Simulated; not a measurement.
CH3F on a (001) slab of WS₂ (R3m (No. 160)), 3 planes, outer planes S (top) and S (bottom), 1 a cell of 34.5 Å², relaxed and still whole (its atoms last):

```yaml
crystal:
  lattice:
    - [6.31441, 0.00000, 0.00000]
    - [-3.15720, 5.46844, 0.00000]
    - [0.00000, 0.00000, 22.93277]
  atoms:
    - { symbol: S, position: [0.66667, 0.33333, 0.34885] }
    - { symbol: S, position: [0.66667, 0.83333, 0.34885] }
    - { symbol: S, position: [0.16667, 0.33333, 0.34885] }
    - { symbol: S, position: [0.16667, 0.83333, 0.34885] }
    - { symbol: W, position: [0.33328, 0.16652, 0.41762] }
    - { symbol: W, position: [0.33332, 0.66683, 0.41764] }
    - { symbol: W, position: [0.83331, 0.16670, 0.41766] }
    - { symbol: W, position: [0.83351, 0.66683, 0.41754] }
    - { symbol: S, position: [0.66660, 0.33390, 0.48624] }
    - { symbol: S, position: [0.66673, 0.83306, 0.48637] }
    - { symbol: S, position: [0.16701, 0.33349, 0.48636] }
    - { symbol: S, position: [0.16645, 0.83326, 0.48646] }
    - { symbol: C, position: [0.79355, 0.19016, 0.62818] }
    - { symbol: F, position: [0.53954, 0.05947, 0.62040] }
    - { symbol: H, position: [0.87461, 0.10124, 0.60269] }
    - { symbol: H, position: [0.86402, 0.37831, 0.61277] }
    - { symbol: H, position: [0.83349, 0.18933, 0.67475] }
```

Computed with DFT PBE+D3(BJ), scalar-relativistic, plane waves, PAW. Cutoff 420 eV; k points 3×3×1 on the computed 17-atom cell (Γ-centred); Gaussian smearing, width 0.05 eV; no spin polarisation. The cell repeats along c with a dipole correction in the vacuum.

It binds with 0.21 eV a molecule against the clean slab and the free molecule (no zero-point or thermal terms); its shortest contact is H–S 3.08 Å. Take first-order desorption with no barrier to adsorption, no reaction on the face and an assumed prefactor of 10^13 s⁻¹.

Q: How long does a molecule stay at 400 K?

A: τ = ν⁻¹·exp(E/k_BT) with k_BT = 0.0345 eV: E/k_BT = 6.1, so τ ≈ 4×10^-11 s. At about one hit a site a second (10⁻⁶ mbar) the coverage is near τ × 1 s⁻¹, so a layer needs more than atmospheric pressure.

Q: Where does its peak lie in a desorption experiment heated at 1 K/s?

A: The peak obeys E/(k_B·T_p²) = (ν/β)·exp(−E/k_BT_p). Solving gives T_p ≈ 79 K (E/k_BT_p = 30.9). An error of 0.1 eV in E moves it by about 38 K, and larger molecules have larger prefactors, which lowers it.

Q: Is this physisorption or chemisorption?

A: The tightest contact, C–S 3.58 Å, is 1.98 times the sum of covalent radii, and deformation and lateral interaction add up to -0.02 eV; under 0.01 e cross the plane between them. This is physisorption.

The reference crystal is a form of WS2, which isn't its usual structure.

Wall-clock times, where recorded: PBE+D3(BJ) single point (3 runs, 5 to 17 atoms), 4.3 to 22 s each on 2 threads of Arm Neoverse V1; PBE+D3(BJ) cell relaxation (3 atoms), 29 s on one thread of AMD EPYC 9R45 (Zen 5); PBE+D3(BJ) relaxation (5 runs, 5 to 17 atoms), 19 s to 12 min each on 2 to 4 threads of Arm Neoverse V1. Launch command of the longest: `dft run input.yaml --threads 2 --pin off --max-ram 6144MiB --backend cpu --events-out ev --progress --plain --runs-dir out`. This isn't a like-for-like benchmark. The hosts were shared, so the times are rough. The program was a development build.
